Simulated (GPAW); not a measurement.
Set up this calculation in GPAW 26.7.0, as an ASE script.

```
Task                : relaxation of cell and atoms
Functional          : PBEsol
Potentials or basis : PAW data sets generated in the run's folder for this functional
Cutoff              : 600 eV
Basis               : pw
k mesh              : 8 × 8 × 8
Occupations         : fermi-dirac, width 0.05 eV
Spin                : no spin polarisation
Target pressure     : 30 GPa
Maxiter             : 150
Optimizer           : BFGS
Fmax                : 0.02 eV/Å
Max steps           : 60
Target pressure     : 30 GPa
Convergence         : density=1e-05 forces=0.0001
```

Crystal: TaRu.

```
Ta Ru
1.0
     3.18700    0.00000    0.00000
     0.00000    3.18700    0.00000
     0.00000    0.00000    3.18700
Ta Ru
1 1
Direct
  0.50000 0.50000 0.50000
  0.00000 0.00000 0.00000
```

One way to write it, as run:

run.py

```python
from ase import Atoms
from ase.filters import FrechetCellFilter
from ase.io import write
from ase.optimize import BFGS
from ase.units import GPa
from gpaw import GPAW, PW, setup_paths

setup_paths.insert(0, '.')

atoms = Atoms(['Ta', 'Ru'],
              cell=[[3.187, 0.0, 0.0],
                    [0.0, 3.187, 0.0],
                    [0.0, 0.0, 3.187]],
              scaled_positions=[[0.5, 0.5, 0.5],
                                [0.0, 0.0, 0.0]],
              pbc=True)

calc = GPAW(mode=PW(600),
            xc='PBEsol',
            kpts={'size': (8, 8, 8), 'gamma': True},
            occupations={'name': 'fermi-dirac', 'width': 0.05},
            nbands=28,
            convergence={'density': 1e-05, 'forces': 0.0001},
            maxiter=150,
            txt='gpaw.txt')
atoms.calc = calc
opt = BFGS(FrechetCellFilter(atoms, scalar_pressure=30 * GPa), trajectory='relax.traj', logfile='-')
done = opt.run(fmax=0.02, steps=60)
calc.write('gs.gpw')
write('result.traj', atoms)
print('Converged:', done)
print('Cell:', atoms.cell.cellpar().round(4))
print('Volume:', round(atoms.get_volume(), 4))
print(atoms.get_scaled_positions().round(5))
```

Potentials or basis: PAW data sets generated in the run's folder for this functional, pw.

Run with:

```sh
$ gpaw-setup -f PBEsol Ru Ta
$ OMP_NUM_THREADS=1 python run.py
```

Results of the run:

```json
{
  "Relaxed volume": "14.15 Å³/atom",
  "Relaxed cell": "a = 3.047 Å, b = 3.047 Å, c = 3.047 Å, α = 90.00°, β = 90.00°, γ = 90.00°",
  "Space group after relaxing (to 0.05 Å)": "Pm-3m (No. 221)",
  "Energy change on relaxing (the enthalpy is what falls)": "+95.0 meV/atom",
  "Ionic steps": "4",
  "Pressure after relaxing": "29.9 GPa",
  "Band gap on the k mesh": "none (metal or under the smearing width)"
}
```

Caveat: the real-space grid changes only in steps as the cell moves.

Run time: 74 s on 1 thread of Intel(R) Xeon(R) Platinum 8375C CPU @ 2.90GHz (Ice Lake) (shared host), peak memory 0.21 GiB.
